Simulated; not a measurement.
**All-electron card of YS**

```yaml
crystal:
  lattice:
    - [0.00000, 2.74365, 2.74365]
    - [2.74365, 0.00000, 2.74365]
    - [2.74365, 2.74365, 0.00000]
  atoms:
    - { symbol: Y, position: [0.50000, 0.50000, 0.50000] }
    - { symbol: S, position: [0.00000, 0.00000, 0.00000] }
```

Atom numbers follow the list: Y1, S2.

The cell is COD entry 1539528, as deposited and not checked against the literature; nothing was relaxed.

Spin polarisation is left out, and whether a magnetic state lies lower isn't shown here.

Levels of theory: DFT, PBE, all-electron LAPW, scalar-relativistic; DFT, PBE, PAW with the program's default frozen-core files, scalar-relativistic.

For LAPW: a Γ-centred 8×8×8 k mesh, Fermi–Dirac smearing of 0.01 eV, basis error target 0.25 meV/atom, no spin polarisation. PAW takes a cutoff of 420 eV at this cell. The runs share mesh, smearing and spin set-up. Values come from LAPW unless marked.

```json
{
 "Löwdin charges (with 0.08 e of the cell spilling out of the atomic basis, so their sizes and signs hang on that basis)": "Y1 0.33, S2 -0.25 e",
 "Band gap": "none: with an odd electron count and no spin polarisation the bands can't all be full, a metal in this set-up (spin order or a larger cell could open a gap)",
 "Volume per atom": "139.4 bohr³"
}
```

Problem. Bader charges (from the PAW run): what does the calculation give?

Solution. Y1 +1.65, S2 -1.65 e.

Problem. Predict this quantity. Density of states at the Fermi level (0.2 eV bin).

Solution. 0.96 states/eV per cell.

Problem. Pressure at this cell: what does the calculation give?

Solution. 2.37 GPa.

Cost: of two timed runs behind this (inputs of 2 atoms), the shorter took 4.5 s of wall time and the longer 6.6 s, on one thread (processor not recorded). The program was a development build.
